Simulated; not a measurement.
## Epitaxial strain in BW$_{2}$: moduli and critical thickness

Computed with DFT r2SCAN, scalar-relativistic, plane waves, PAW. Run with 500 eV cutoff, 6×6×8 k-mesh, Gaussian smearing of 0.10 eV, no spin polarisation.

Starting point, cell and atoms relaxed:

```yaml
crystal:
  lattice:
    - [5.55951, 0.00000, 0.00000]
    - [0.00000, 5.55951, 0.00000]
    - [0.00000, 0.00000, 4.76096]
  atoms:
    - { symbol: B, position: [0.00000, 0.00000, 0.25000] }
    - { symbol: B, position: [0.00000, 0.00000, 0.75000] }
    - { symbol: B, position: [0.50000, 0.50000, 0.75000] }
    - { symbol: B, position: [0.50000, 0.50000, 0.25000] }
    - { symbol: W, position: [0.16994, 0.66994, 0.00000] }
    - { symbol: W, position: [0.33006, 0.16994, 0.00000] }
    - { symbol: W, position: [0.33006, 0.83006, 0.50000] }
    - { symbol: W, position: [0.16994, 0.33006, 0.50000] }
    - { symbol: W, position: [0.66994, 0.16994, 0.50000] }
    - { symbol: W, position: [0.83006, 0.66994, 0.50000] }
    - { symbol: W, position: [0.83006, 0.33006, 0.00000] }
    - { symbol: W, position: [0.66994, 0.83006, 0.00000] }
```

The a-b plane is strained alike in both directions, as on a substrate, while c and the atoms relax within the symmetry that the strain leaves. Stress is positive in compression; energies are free energies at the smearing used, per atom. In a metal the modulus and the response of c depend on the k mesh and the smearing, and in simple metals such as Al they can be off by tens of per cent.

Spin–orbit coupling is left out, which can shift energies with elements as heavy as these.

```csv
strain (%),c (Å),σ in plane (GPa),ΔE (meV/atom)
-2.0,4.8514,12.13,17.49
+0.0,4.7610,-0.04,0.00
+2.0,4.6789,-10.54,16.77
```

Question: Get the biaxial modulus twice, from the stresses and from the energies of the innermost pair.

Answer: From stress: M = −Δσ/Δε = (12.13 − (-10.54)) / 0.040 = 567 GPa. Two in-plane directions each store σε/2, so the energy density is Mε²: M = (mean ΔE)/(V ε²) = 17.13 meV / (12.263 Å³ × 0.020²) × 0.16022 GPa Å³/meV = 559 GPa. The two agree.

Question: How does c respond, and up to what thickness can a film with 1 % or 2 % misfit stay coherent on a thick substrate?

Answer: c answers with ε_c = −0.90 ε. In an isotropic solid that ratio is 2ν/(1 − ν), so ν = r/(2 + r) = 0.31. A film of thickness h stores Mε²h per area, 56.7 mJ/m² per nm at 1 %. The Matthews–Blakeslee balance for pure edge misfit dislocations, h = b/(8πf(1 + ν)) × (ln(h/b) + 1), with b taken as the in-plane vector a = 5.56 Å, solved by iteration, gives 5.6 nm at f = 1 % and 1.9 nm at 2 %. This is an isotropic estimate in which the moduli cancel; the real Burgers vector, glide system, anisotropy and slow kinetics can shift it by a factor of a few, mostly upward.

Wall-clock times with 12 atoms in the input, where recorded: r2SCAN single point, 74 s; r2SCAN cell relaxation (2 runs), 7.5 to 8.4 min each. They ran on one thread of Arm Neoverse V1. Launch command: `dft run input.yaml --threads 1 --pin off --max-ram 2560MiB --backend cpu --events-out ev --progress --plain --runs-dir out`. This isn't a like-for-like benchmark. The hosts were shared with other jobs. The program was a development build.
